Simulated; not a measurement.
Relax this structure to zero stress and force, keeping its symmetry:

```cif
data_structure
_symmetry_space_group_name_H-M 'P4/nmm:1'
_symmetry_Int_Tables_number 129
_cell_length_a 5.3533
_cell_length_b 5.3533
_cell_length_c 3.9820
_cell_angle_alpha 90.000
_cell_angle_beta 90.000
_cell_angle_gamma 90.000
_cell_volume 114.12
loop_
_atom_site_label
_atom_site_type_symbol
_atom_site_symmetry_multiplicity
_atom_site_Wyckoff_symbol
_atom_site_fract_x
_atom_site_fract_y
_atom_site_fract_z
_atom_site_occupancy
W1 W 2 c 0.50000 0.00000 0.93635 1
O1 O 4 d 0.25000 0.75000 0.00000 1
O2 O 2 c 0.50000 0.00000 0.49398 1
```

Method: DFT PBE+U, scalar-relativistic, plane waves, PAW.

Settings: cutoff 420 eV, Γ-centred mesh 6×6×8 on the computed 8-atom cell, Gaussian smearing of 0.02 eV; U_eff W 6.20 eV on the d shells (Löwdin-orthogonalised atomic orbitals); no spin polarisation.

Task: What does it relax to?

Result: The volume goes up by 0.02 Å³/atom to 14.29 Å³/atom, and the energy changes by under 0.1 meV/atom. Final structure:
```
W O
1.0
     5.35433    0.00000    0.00000
     0.00000    5.35433    0.00000
     0.00000    0.00000    3.98693
W O
2 6
Direct
  0.50000 0.00000 0.93544
  0.00000 0.50000 0.06456
  0.25000 0.75000 0.00000
  0.75000 0.75000 0.00000
  0.75000 0.25000 0.00000
  0.25000 0.25000 0.00000
  0.50000 0.00000 0.49385
  0.00000 0.50000 0.50615
```

Spin–orbit coupling is left out, which can shift energies with elements as heavy as these.

This form isn't the usual stable structure of the compound.

Cost: 1 run of about 1.1 core-minutes, on Arm Neoverse V2 (shared hosts).